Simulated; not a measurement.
Crystal: P.

```
CELL_PARAMETERS angstrom
1.64774 -5.46504 0.00000
1.64774 5.46504 0.00000
0.00000 0.00000 4.54364
ATOMIC_POSITIONS crystal
P 0.90414 0.09586 0.58882
P 0.09586 0.90414 0.41118
P 0.59586 0.40414 0.08882
P 0.40414 0.59586 0.91118
```

| Property | Result |
| --- | --- |
| Program | unnamed code |
| Task | relaxation of cell and atoms |
| Functional | PBEsol |
| Dispersion | D4 |
| Potentials or basis | built-in PAW |
| Cutoff | 420 eV (not typed: the program's choice for these potentials) |
| k mesh | 8 × 8 × 6 |
| Occupations | fermi-dirac, width 0.05 eV |
| Spin | no spin polarisation |

At the start: volume 20.46 Å³/atom.

**Question.** Where does the relaxation end?

**Answer.** It ends after 9 steps and the volume is 16.20 Å³/atom (-20.8 %); space group Cmce (No. 64, to 0.05 Å).

Step by step:
| step | energy change (eV) | largest force (eV/Å) | volume (Å³) |
| --- | --- | --- | --- |
| 1 | 0.0000 | 0.2967 | 81.83 |
| 2 | -0.1418 | 0.1232 | 73.09 |
| 3 | -0.2081 | 0.1821 | 67.45 |
| 4 | -0.2384 | 0.0826 | 66.58 |
| 5 | -0.2465 | 0.1759 | 64.06 |
| 6 | -0.2466 | 0.2046 | 64.79 |
| 7 | -0.2520 | 0.0095 | 64.78 |
| 8 | -0.2520 | 0.0023 | 64.79 |
| 9 | -0.2507 | 0.0020 | 64.79 |

Final structure:
```
P
1.0
     1.67115   -5.00959    0.00000
     1.67115    5.00959    0.00000
     0.00000    0.00000    3.86929
P
4
Direct
  0.89005 0.10995 0.55801
  0.10995 0.89005 0.44199
  0.60995 0.39005 0.05801
  0.39005 0.60995 0.94199
```

Caveat: the volume moved by over 15 %; the plane-wave basis is chosen anew once the cell has moved, so the energies of steps on either side of that aren't comparable; pairwise dispersion overbinds metals, which lowers pressure and volume; the PAW data sets come from PBE, with cores solved anew for the run's functional, which leaves a small shift of forces and pressure.

Run time: the PBEsol+D4 cell relaxation behind this (4 atoms in its input) took 10 s of wall time on 2 threads of AMD EPYC 9R45 (Zen 5), with a peak memory of 0.48 GiB. Command: `dft run input.yaml --threads 2 --pin off --max-ram 5632MiB --backend cpu --events-out ev --progress --plain --runs-dir out`. The host was shared with other jobs. The program was a development build.
